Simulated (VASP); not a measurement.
Set up this calculation in VASP 6.6.1, as the native input.

```
Task                   : single point
Functional             : PBEsol
Potentials or basis    : VASP PAW PBE potentials, release 64 (Ta_pv, F)
Cutoff                 : 520 eV
k mesh                 : 12 × 12 × 12
Occupations            : gaussian, width 0.1 eV
Spin                   : no spin polarisation
Dipole correction      : no
Further INCAR settings : ALGO = Normal; EDIFF = 1e-06; NBANDS = 24
```

The structure of TaF3 lies in POSCAR:

```
TaF3
1.0
    3.8615247960      0.0000000000      0.0000000000
    0.0000000000      3.8615247960      0.0000000000
    0.0000000000      0.0000000000      3.8615247960
Ta F
1 3
Direct
    0.0000000000      0.0000000000      0.0000000000
    0.5000000000      0.0000000000      0.0000000000
    0.0000000000      0.5000000000      0.0000000000
    0.0000000000      0.0000000000      0.5000000000
```

The cell isn't the ideal one: strained and moved within the space group.

One way to write it, as run:

INCAR

```
PREC     = Accurate       # precision mode
ENCUT    = 520            # plane-wave cutoff, eV
EDIFF    = 1E-6           # SCF threshold, eV
ISMEAR   = 0              # smearing method
SIGMA    = 0.1            # smearing width, eV
LREAL    = F              # projectors in reciprocal space
LASPH    = T              # aspherical terms in the spheres
NELM     = 100            # most SCF steps
ALGO     = Normal         # electronic algorithm
ISIF     = 2              # what is computed and relaxed
LWAVE    = F              # write WAVECAR
LCHARG   = F              # write CHGCAR
GGA      = PS             # functional
NBANDS   = 24             # bands
```

KPOINTS

```
Automatic mesh
0
Gamma
  12 12 12
```

Potentials or basis: VASP PAW PBE potentials, release 64 (Ta_pv, F).

Launch:

```bash
$ cat potpaw_PBE.64/Ta_pv/POTCAR potpaw_PBE.64/F/POTCAR > POTCAR
$ mpirun -np 1 vasp_std > vasp.out
```

Results of the run:

```json
{
  "Pressure": "27.5 GPa",
  "Band gap on the k mesh": "none (metal or under the smearing width)"
}
```

Caveat: so large a pressure means that the cell lies far from this level's equilibrium, or that cutoff or potentials fall short; the potentials were made for another functional, which shifts forces and pressure.

It took 49 s on 1 thread of AMD EPYC 9R45 (Zen 5), with other jobs on the host, peak memory 0.2 GiB.
